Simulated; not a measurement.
# GaSe: Co on a Ga site

Method: DFT PBEsol, scalar-relativistic, plane waves, PAW. Run with 420 eV cutoff, 2×2×2 k-mesh, Gaussian smearing of 0.01 eV, collinear spin.

Host crystal, relaxed:

```
CELL_PARAMETERS angstrom
1.87345 1.08164 8.16846
-1.87345 1.08164 8.16846
0.00000 -2.16328 8.16846
ATOMIC_POSITIONS crystal
Ga 0.95020 0.95020 0.95020
Ga 0.04945 0.04945 0.04945
Se 0.23572 0.23572 0.23572
Se 0.43062 0.43062 0.43062
```

Supercell of 48 atoms, rows in host cell vectors: -3 3 0; -1 2 -2; -3 0 2. Atoms relax at the host's cell, keeping the symmetry that the supercell leaves at the site. The cell is small, so energies carry finite-size errors of tenths of an eV. The host's Kohn–Sham gap is 1.03 eV. Atoms are taken from and returned to the elements' standard states. Charged cells are corrected for image charges with the computed static dielectric tensor (mean 9.7) and aligned with the host's potential at far atoms (alignment terms reach 0.11 eV). No band-filling term is added, and the Fermi level counts from the host's valence band top.

Defect: Co on a Ga site set at (0.950, 0.950, 0.950) of the host cell. Before relaxation its nearest neighbours are 1 Ga at 2.43 Å, 3 Se at 2.46 Å.

```tsv
charge	E_f at the valence band top (eV)	over the neutral state (eV)	moment (μB)	largest move (Å)	atoms near the site
+1	2.40	0.43	2.25	0.28	3 Se at 2.28 Å, 1 Ga at 2.39 Å
0	1.97	0.00	2.00	0.27	3 Se at 2.29 Å, 1 Ga at 2.38 Å
-1	2.43	0.46	3.00	0.27	3 Se at 2.34 Å, 1 Ga at 2.38 Å
```

Among the charges computed the stable one is 0 at the valence band top, changing to -1 at 0.46 eV. In charge +1 the extra carrier would gain by moving to a band edge of the host, so it isn't bound in the gap. In charge +1 the cell has partly filled bands: a level of the defect may be part filled, the carrier may sit in the host's bands, or levels may cross between the k points, so transitions that involve it are doubtful. Other sites of the defect weren't tried. Fractional moments come from partly filled bands of the small cell.

Run times: 7 of the runs behind this (inputs of 2 to 48 atoms) needed 4.8 s to 6.7 min of wall time each (median 3.6 min), on 1 to 4 threads of AMD EPYC 9R45 (Zen 5) or Intel Xeon at 2.5 GHz (Skylake/Cascade Lake), where recorded. Of these: PBEsol single point, 3.6 min on 4 threads; PBEsol relaxation (3 runs), 4.6 to 6.7 min each on 4 threads. Launch command of the longest: `dft run input.yaml --threads 4 --pin off --max-ram 10240MiB --backend cpu --events-out ev --progress --plain --runs-dir out`. This isn't a like-for-like benchmark. Some machines were shared with other jobs. The program was a development build.
